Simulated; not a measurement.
A surface is cut from this relaxed crystal of NbRh:

```
Nb Rh
1.0
     4.58199    0.00000    0.00000
     0.00000    2.83318    0.00000
     0.00000    0.00000    4.91586
Nb Rh
2 2
Direct
  0.25000 0.00000 0.19649
  0.75000 0.00000 0.80351
  0.25000 0.50000 0.68808
  0.75000 0.50000 0.31192
```

Miller indices refer to the conventional cell of Pmma (No. 51), a = 4.582 Å, b = 2.833 Å, c = 4.916 Å, α = 90.00°, β = 90.00°, γ = 90.00°.

The (100) slab of 5 planes, 9.2 Å thick with 15 Å of vacuum as cut; outer planes NbRh (top) and NbRh (bottom).

Computed with DFT PBE, scalar-relativistic, plane waves, PAW. Settings: cutoff 420 eV, Γ-centred mesh 12×7×1 on the computed 10-atom cell, Gaussian smearing of 0.10 eV; no spin polarisation. The cell repeats along c with a dipole correction in the vacuum.

Results for the relaxed slab:

```yaml
Surface_energy_mean_of_both_faces: 2.13 J/m²
Work_function: 4.44 eV
```

Relaxation lowers the energy by 0.059 J/m² a face; the largest move is 0.118 Å.

```
plane (bottom to top) atoms spacing to next, bulk (Å) relaxed (Å) change (%) rumpling (Å)
                    1   NbRh                      2.291        2.203        -3.8         0.057
                    2   NbRh                      2.291        2.291         0.0         0.019
                    3   NbRh                      2.291        2.291         0.0         0.000
                    4   NbRh                      2.291        2.203        -3.8         0.019
                    5   NbRh                                                             0.057
```

Wall time of the runs, where recorded: PBE single point (2 runs, 4 to 10 atoms), 8.9 to 53 s each; PBE cell relaxation (4 atoms), 75 s; PBE relaxation (10 atoms), 5.1 min. They ran on one thread (processor not recorded). Each time covers all that its run computed. The program was a development build.
